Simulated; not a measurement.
# SbAs (R3m): a series of runs

One crystal, SbAs, is run at these levels: PBEsol; tasks: relaxation of cell and atoms.

All numbers are computed with an electronic-structure code; they aren't measurements. Logs are shortened: lines on timing, memory, paths and dates and some standing lists are left out, and cuts for length are marked.

## (1) Starting point

Symmetry: R3m, No. 160, trigonal system. Conventional cell: a = 4.065 Å, b = 4.065 Å, c = 11.150 Å, α = 90.00°, β = 90.00°, γ = 120.00°. Around Sb (site symmetry 3m) lie 3 As at 2.73 Å. As (site symmetry 3m) is surrounded by 3 Sb at 2.73 Å.

The cell is a database's computed one.

## (2) Relaxation of cell and atoms, PBEsol, target pressure 10 GPa, at which the enthalpy is minimised

File input.yaml:

```yaml
crystal:
  lattice:
    - [2.0327141219, 1.1735880455, 3.7165943]
    - [-2.0327141219, 1.1735880455, 3.7165943]
    - [0.0, -2.3471760909, 3.7165943]
  atoms:
    - { symbol: Sb, position: [0.77090159, 0.77090159, 0.77090159] }
    - { symbol: As, position: [0.22910041, 0.22910041, 0.22910041] }
kpoints:
  mp_grid: { grid: [8, 8, 8] }
scf:
  occupations: { method: fermi_dirac, width: 0.05 }
hamiltonian:
  xc: pbesol
  pseudopotentials: { kind: all_electron, lapw: { basis_error: 0.001 } }
output:
  forces: true
  stress: true
relax:
  f_tol: 0.02
  max_steps: 60
  cell: { p_target: 10 }
```

Potentials or basis: all-electron LAPW, scalar-relativistic.

The run is started by

```sh
> dft run input.yaml --threads 1 --pin off --max-ram 3072MiB --backend cpu --events-out ev --progress --plain --runs-dir out
```

The program printed:

```text
Warning: RAYON_NUM_THREADS=1 ignored (pool sized by the plan → 1); use --threads N
The last accepted step is kept in <dir> (removed where the run ends without a failure and the disk answers)
LAPW: plane waves up to 8.448 Å⁻¹, error target 1.0e-3 eV per atom; small_component_spin mean_spin; As in spheres of 1.285 Å, 23 of its electrons in bands, Dirac shells []; Sb in spheres of 1.362 Å, 23 of its electrons in bands, Dirac shells [] (how accurate: hamiltonian.pseudopotentials.lapw.basis_error, Limitations)
Engine: dft, aarch64-unknown-linux-gnu
Pseudopotentials: kind: all_electron
Pseudopotential: Sb, LAPW, valence charge 23, lapw/all_electron/scalar/gaussian/Sb, Koelling and Harmon's equation, gaussian nucleus
Pseudopotential: As, LAPW, valence charge 23, lapw/all_electron/scalar/gaussian/As, Koelling and Harmon's equation, gaussian nucleus
Functional definition: PBEsol
  exchange = pbesol_x
  correlation = pbesol_c
Crystal: 2 atoms, lattice volume = 53.197 Å³
Basis set: ecut = 271.9273038642586 eV, 549 PW (Γ), exchange–correlation at level 2
Bands: 28, of which v1, the nominal top of the filled ones, is band 23 counted from 1 (22 counted from 0)
Symmetry: 6 space group operations
Space group: R3m (ITA 160), of the structure as read, at distance tolerance 3.8e-5 Å
k-points: 65 of 512 (time reversal used)
Non-local potential: Sb, projectors of the file, none
Non-local potential: As, projectors of the file, none
Initial density: superposition of atomic densities (chi_scale 0.1, normalization cell, long waves kept (reshape's long-wave potential 0.00 eV rms))
Initial wavefunctions: plane waves of lowest kinetic energy (no species holds an atomic orbital)
Functional: x = pbesol(κ = 0.804, μ = 0.12345679012345678), c = pbesol(β = 0.046)
iter 1 solved again at ethr=6.07e-4 eV; its pass at ethr=1.00e-1 eV (dr2=2.79e-1 eV) is discarded
SCF iter   1: F=—  HF=-237772.717042 eV  |F-HF|=—  |Δ(HF+E_count)|=         —  Δρ=1.90e-2  dr2=2.80e-1  ethr=6.07e-4  ⟨swp⟩=2.4  Hψ=11554  notcnv=0
preconditioner: auto → none  [insulator: Δε(μ)=0.179 eV  Ē_g=10.165 eV  σ=0.050 eV  W_gap=0.51  n_scr=14 (ndim 8)  ℏωp=16.1 eV  f_vac=0.023  D(μ)=0.18/eV (n_scr^D=0)  ε∞_Penn≈3.5]
SCF iter   2: F=—  HF=-237772.662049 eV  |F-HF|=—  |Δ(HF+E_count)|=   5.50e-2  Δρ=8.52e-3  dr2=4.55e-2  ethr=6.07e-4  ⟨swp⟩=2.1  Hψ=5474  notcnv=0
SCF iter   3: F=—  HF=-237772.647853 eV  |F-HF|=—  |Δ(HF+E_count)|=   1.42e-2  Δρ=4.52e-3  dr2=9.97e-3  ethr=9.89e-5  ⟨swp⟩=2.0  Hψ=5474  notcnv=0
iter 4 solved again at ethr=1.78e-6 eV; its pass at ethr=2.17e-5 eV (dr2=8.17e-4 eV) is discarded
SCF iter   4: F=—  HF=-237772.646630 eV  |F-HF|=—  |Δ(HF+E_count)|=         —  Δρ=1.39e-3  dr2=8.16e-4  ethr=1.78e-6  ⟨swp⟩=2.0  Hψ=8874  notcnv=0
the basis was enlarged: its passes take 182.2 KiB over the memory plan, 1 of 1 planned eigensolver slots
SCF iter   5: F=—  HF=-237772.646342 eV  |F-HF|=—  |Δ(HF+E_count)|=   2.88e-4  Δρ=2.31e-4  dr2=2.14e-5  ethr=1.77e-6  ⟨swp⟩=2.0  Hψ=5159  notcnv=0
SCF iter   6: F=—  HF=-237772.646341 eV  |F-HF|=—  |Δ(HF+E_count)|=   9.46e-7  Δρ=3.17e-5  dr2=3.47e-7  ethr=4.65e-8  ⟨swp⟩=2.0  Hψ=5159  notcnv=0
SCF iter   7: F=-237772.646341 eV  HF=-237772.646341 eV  |F-HF|=1.14e-8  |Δ(HF+E_count)|=   2.90e-7  Δρ=6.71e-6  dr2=1.79e-8  ethr=7.55e-10  ⟨swp⟩=2.4  Hψ=5187  notcnv=0
SCF 1 converged in 7 iterations: F = -237772.646341 eV  dr2 = 1.79e-8
relax step   1: F+E_penalty+E_count = -237772.64634085 eV  Δ(F+E_penalty+E_count) = +0.000e0 eV  max|allowed force component| = 9.930e-2 eV/Å  Δτ_max = 0.0000 Å  P = -1.713 GPa  Ω = 53.197 Å³  (7 SCF iters, accepted)
Crystal: 2 atoms, lattice volume = 46.299 Å³
Basis set: ecut = 298.307421480668 eV, 549 PW (Γ), exchange–correlation at level 2
Initial density: handed on by an earlier stage of this run
Initial wavefunctions: those handed on with the density
iter 1 solved again at ethr=7.14e-6 eV; its pass at ethr=1.00e-1 eV (dr2=3.28e-3 eV) is discarded
SCF iter   1: F=—  HF=-237772.587933 eV  |F-HF|=—  |Δ(HF+E_count)|=         —  Δρ=2.71e-3  dr2=3.10e-3  ethr=7.14e-6  ⟨swp⟩=4.2  Hψ=10810  notcnv=0
preconditioner: auto → Kerker (q_TF=auto, 2.725 Å⁻¹)  [metal: Δε(μ)=0.110 eV  Ē_g=10.795 eV  σ=0.050 eV  W_gap=0.44  n_scr=14 (ndim 8)  ℏωp=17.3 eV  f_vac=0.019  D(μ)=0.39/eV (n_scr^D=0)]
SCF iter   2: F=—  HF=-237772.587636 eV  |F-HF|=—  |Δ(HF+E_count)|=   2.97e-4  Δρ=1.84e-3  dr2=1.81e-3  ethr=6.74e-6  ⟨swp⟩=2.0  Hψ=5015  notcnv=0
SCF iter   3: F=—  HF=-237772.587459 eV  |F-HF|=—  |Δ(HF+E_count)|=   1.77e-4  Δρ=5.80e-4  dr2=2.37e-4  ethr=3.94e-6  ⟨swp⟩=2.0  Hψ=5015  notcnv=0
SCF iter   4: F=—  HF=-237772.587421 eV  |F-HF|=—  |Δ(HF+E_count)|=   3.83e-5  Δρ=1.91e-4  dr2=2.74e-5  ethr=5.15e-7  ⟨swp⟩=2.0  Hψ=5015  notcnv=0
SCF iter   5: F=—  HF=-237772.587423 eV  |F-HF|=—  |Δ(HF+E_count)|=   1.56e-6  Δρ=7.86e-5  dr2=3.99e-6  ethr=5.95e-8  ⟨swp⟩=2.0  Hψ=5019  notcnv=0
SCF iter   6: F=—  HF=-237772.587421 eV  |F-HF|=—  |Δ(HF+E_count)|=   1.26e-6  Δρ=3.64e-5  dr2=7.95e-7  ethr=8.68e-9  ⟨swp⟩=2.0  Hψ=5015  notcnv=0
[... 52 lines left out ...]
iter 4 solved again at ethr=2.59e-10 eV; its pass at ethr=5.72e-9 eV (dr2=1.19e-7 eV) is discarded
SCF iter   4: F=—  HF=-237772.502221 eV  |F-HF|=—  |Δ(HF+E_count)|=   3.11e-7  Δρ=1.82e-5  dr2=1.20e-7  ethr=2.59e-10  ⟨swp⟩=2.0  Hψ=8748  notcnv=0
SCF iter   5: F=-237772.502221 eV  HF=-237772.502221 eV  |F-HF|=3.29e-9  |Δ(HF+E_count)|=  9.60e-10  Δρ=5.42e-6  dr2=1.00e-8  ethr=2.59e-10  ⟨swp⟩=2.0  Hψ=5025  notcnv=0
SCF 6 converged in 5 iterations: F = -237772.502221 eV  dr2 = 1.00e-8
relax step   6: F+E_penalty+E_count = -237772.50222112 eV  Δ(F+E_penalty+E_count) = -7.664e-3 eV  max|allowed force component| = 2.414e-2 eV/Å  Δτ_max = 0.0144 Å  P = +10.103 GPa  Ω = 43.675 Å³  (5 SCF iters, accepted)
Crystal: 2 atoms, lattice volume = 43.652 Å³
Basis set: ecut = 310.2470868676633 eV, 549 PW (Γ), exchange–correlation at level 2
iter 1 solved again at ethr=2.05e-7 eV; its pass at ethr=1.00e-1 eV (dr2=9.42e-5 eV) is discarded
SCF iter   1: F=—  HF=-237772.501527 eV  |F-HF|=—  |Δ(HF+E_count)|=         —  Δρ=4.20e-4  dr2=9.01e-5  ethr=2.05e-7  ⟨swp⟩=4.5  Hψ=11486  notcnv=0
preconditioner: auto → none  [insulator: Δε(μ)=0.197 eV  Ē_g=11.077 eV  σ=0.050 eV  W_gap=0.74  n_scr=14 (ndim 8)  ℏωp=17.8 eV  f_vac=0.018  D(μ)=0.32/eV (n_scr^D=0)  ε∞_Penn≈3.6]
iter 2 solved again at ethr=1.84e-8 eV; its pass at ethr=1.96e-7 eV (dr2=8.46e-6 eV) is discarded
SCF iter   2: F=—  HF=-237772.501505 eV  |F-HF|=—  |Δ(HF+E_count)|=   2.16e-5  Δρ=1.74e-4  dr2=8.44e-6  ethr=1.84e-8  ⟨swp⟩=2.0  Hψ=8751  notcnv=0
SCF iter   3: F=—  HF=-237772.501505 eV  |F-HF|=—  |Δ(HF+E_count)|=   4.62e-7  Δρ=4.62e-5  dr2=8.48e-7  ethr=1.83e-8  ⟨swp⟩=2.0  Hψ=5022  notcnv=0
SCF iter   4: F=-237772.501505 eV  HF=-237772.501505 eV  |F-HF|=2.21e-8  |Δ(HF+E_count)|=   3.68e-8  Δρ=9.65e-6  dr2=3.63e-8  ethr=1.84e-9  ⟨swp⟩=2.1  Hψ=5034  notcnv=0
SCF 7 converged in 4 iterations: F = -237772.501505 eV  dr2 = 3.63e-8
relax step   7: F+E_penalty+E_count = -237772.50150492 eV  Δ(F+E_penalty+E_count) = +7.162e-4 eV  max|allowed force component| = 5.002e-3 eV/Å  Δτ_max = 0.0036 Å  P = +10.042 GPa  Ω = 43.652 Å³  (4 SCF iters, accepted)
Crystal: 2 atoms, lattice volume = 43.662 Å³
Basis set: ecut = 310.19879781263086 eV, 549 PW (Γ), exchange–correlation at level 2
iter 1 solved again at ethr=7.49e-9 eV; its pass at ethr=1.00e-1 eV (dr2=3.45e-6 eV) is discarded
SCF iter   1: F=—  HF=-237772.502156 eV  |F-HF|=—  |Δ(HF+E_count)|=         —  Δρ=4.95e-5  dr2=8.84e-7  ethr=7.49e-9  ⟨swp⟩=4.8  Hψ=11154  notcnv=0
preconditioner: auto → none  [insulator: Δε(μ)=0.206 eV  Ē_g=11.075 eV  σ=0.050 eV  W_gap=0.76  n_scr=14 (ndim 8)  ℏωp=17.8 eV  f_vac=0.018  D(μ)=0.33/eV (n_scr^D=0)  ε∞_Penn≈3.6]
SCF iter   2: F=—  HF=-237772.502156 eV  |F-HF|=—  |Δ(HF+E_count)|=   1.36e-7  Δρ=2.20e-5  dr2=1.47e-7  ethr=1.92e-9  ⟨swp⟩=2.0  Hψ=5022  notcnv=0
iter 3 solved again at ethr=1.96e-11 eV; its pass at ethr=3.20e-10 eV (dr2=9.02e-9 eV) is discarded
SCF iter   3: F=-237772.502156 eV  HF=-237772.502156 eV  |F-HF|=8.61e-9  |Δ(HF+E_count)|=   1.43e-9  Δρ=4.19e-6  dr2=8.99e-9  ethr=1.96e-11  ⟨swp⟩=2.0  Hψ=8744  notcnv=0
SCF 8 converged in 3 iterations: F = -237772.502156 eV  dr2 = 8.99e-9
relax step   8: F+E_penalty+E_count = -237772.50215554 eV  Δ(F+E_penalty+E_count) = -6.506e-4 eV  max|allowed force component| = 1.158e-3 eV/Å  Δτ_max = 0.0008 Å  P = +10.000 GPa  Ω = 43.662 Å³  (3 SCF iters, accepted)
Basis set: ecut = 310.19879781263086 eV, 537 PW (Γ), exchange–correlation at level 2
iter 1 solved again at ethr=2.54e-11 eV; its pass at ethr=1.00e-1 eV (dr2=1.17e-8 eV) is discarded
SCF iter   1: F=—  HF=-237772.502291 eV  |F-HF|=—  |Δ(HF+E_count)|=         —  Δρ=1.07e-5  dr2=1.04e-8  ethr=2.54e-11  ⟨swp⟩=5.9  Hψ=13615  notcnv=0  reapply=6
SCF iter   2: F=-237772.502292 eV  HF=-237772.502291 eV  |F-HF|=4.53e-8  |Δ(HF+E_count)|=   1.34e-7  Δρ=5.18e-6  dr2=1.12e-9  ethr=2.27e-11  ⟨swp⟩=3.0  Hψ=5213  notcnv=0
SCF 9 converged in 2 iterations: F = -237772.502292 eV  dr2 = 1.12e-9
relax step   9: F+E_penalty+E_count = -237772.50229151 eV  Δ(F+E_penalty+E_count) = -1.360e-4 eV  max|allowed force component| = 1.140e-3 eV/Å  Δτ_max = 0.0000 Å  P = +9.999 GPa  Ω = 43.662 Å³  stress off target by 1.05e-2 GPa  SCF on the basis re-selected at this cell (its energy is not comparable with the rows above)  (2 SCF iters)
basis re-selected at this cell: Δ(F+E_penalty+E_count) = -1.360e-4 eV, ΔP = -0.001 GPa vs the last step (what re-selecting the basis moved, after the strain that the cell walked since its last selection, with what the two solves' SCF thresholds leave and, on support functions, any second-order correction that the steps lacked; it is no measure of the basis error at this ecutwfc). This SCF's stress stands 1.05e-2 GPa from its target on what of the cell is left free (relax.cell.stress_tol is 5.00e-2 GPa) and its largest allowed force component is 1.14e-3 eV/Å (relax.f_tol is 2.00e-2 eV/Å): within both
SCF converged after 2 iterations
Free energy (F): -237772.502292 eV
Harris-Foulkes:  -237772.502291 eV  (|F-HF|=4.53e-8)
Internal energy: -237772.499046 eV  (E = F + TS)
E sigma→0 (E₀):  -237772.500669 eV
Entropy (-TS):   -0.003246 eV (-1.623 meV/atom)
Fermi energy:    15.095537 eV
--- Per-component energies (eV) ---
  E_band       = -2043.853854
  E_kinetic    = 248630.539323
  E_xc         = -6806.723761
  E_electrostatic = -479596.314608  (all electrons and nuclei)
  E_smearing   = -0.003246  (= −TS)
  E_closure    = 0.000000  (closes the sum)
  E_atoms      = -237762.989091  (free atoms, spherical and without spin; not in F)
  Σ components = -237772.502292   (vs F -237772.502292, Δ=0.00e0)
  Basis errors (estimates in eV, not in F): energy 5.5e-4 per atom: plane waves 5.3e-4 (3.0e-4 summed), levels above the bands 4.4e-48, relativity 7.5e-9, radial functions 1.5e-5, core shells 2.6e-7; eigenvalues (radial functions only) 4.0e-7; not estimated: angular momenta, meshes, grids; target (lapw.basis_error) 1.0e-3; muffin-tin radii As 1.203 Å, Sb 1.275 Å
--- Forces (eV/Å), atoms counted from 1 ---
  atom   1  Sb    -0.00000000     0.00000000     0.00114184
  atom   2  As     0.00000000    -0.00000000    -0.00113915
  max |Σ_I F_I| component: 2.69e-6 eV/Å
--- Stress (GPa, compression-positive) ---
       10.004119       0.000000       0.000000
        0.000000      10.004119      -0.000000
        0.000000      -0.000000       9.989522
  P = ⅓ Tr σ = 9.9993 GPa (99.993 kbar)
--- Relaxed structure (8 steps of the walk, 7 accepted, 1 SCFs on fresh bases) ---
  F+E_penalty+E_count = -237772.50229151 eV   max|allowed force component| = 1.140e-3 eV/Å   (the final SCF, on the basis selected at the relaxed cell)
  cell:  # Å, volume = 43.6624 Å³
    - [1.9600254906074956, 1.1316212446354788, 3.280902963082494]
    - [-1.9600254906074956, 1.1316212446354788, 3.280902963082494]
    - [1.0818039079309036e-33, -2.2632424892268195, 3.280902963097718]
  atoms:
    - { symbol: Sb, position: [0.7592997830549668, 0.7592997830549668, 0.7592997830549666] }
    - { symbol: As, position: [0.24070221694503333, 0.24070221694503333, 0.2407022169450333] }
```

Wall time 3.3 min (1 thread of Arm Neoverse V2, shared host); peak memory 0.39 GiB.

Results:

* Free energy: -237772.5023 eV
* Relaxed volume: 21.83 Å³/atom
* Relaxed cell: a = 3.986 Å, b = 3.986 Å, c = 3.986 Å, α = 58.91°, β = 58.91°, γ = 58.91°
* Space group after relaxing (to 0.05 Å): R3m (No. 160)
* Energy change on relaxing (the enthalpy is what falls): +72.0 meV/atom
* Ionic steps: 8
* Pressure after relaxing: 10.0 GPa

The path:
```tsv
step	energy change (eV)	largest force (eV/Å)	volume (Å³)
1	0.0000	0.0993	53.20
2	0.0589	0.4040	46.30
3	0.2008	0.2645	43.04
4	0.1518	0.1386	43.61
5	0.1441	0.0241	43.67
6	0.1448	0.0050	43.65
7	0.1442	0.0012	43.66
8	0.1440	0.0011	43.66
```

Final structure:
```cif
data_structure
_symmetry_space_group_name_H-M 'P 1'
_symmetry_Int_Tables_number 1
_cell_length_a 3.9858
_cell_length_b 3.9858
_cell_length_c 3.9858
_cell_angle_alpha 58.912
_cell_angle_beta 58.912
_cell_angle_gamma 58.912
_cell_volume 43.66
loop_
_atom_site_label
_atom_site_type_symbol
_atom_site_fract_x
_atom_site_fract_y
_atom_site_fract_z
_atom_site_occupancy
Sb1 Sb 0.75930 0.75930 0.75930 1
As1 As 0.24070 0.24070 0.24070 1
```

Caveat: the volume moved by over 15 %. The run has no spin-orbit coupling, so splittings on Sb are missing.

(Part 1 of 2 ends here.)
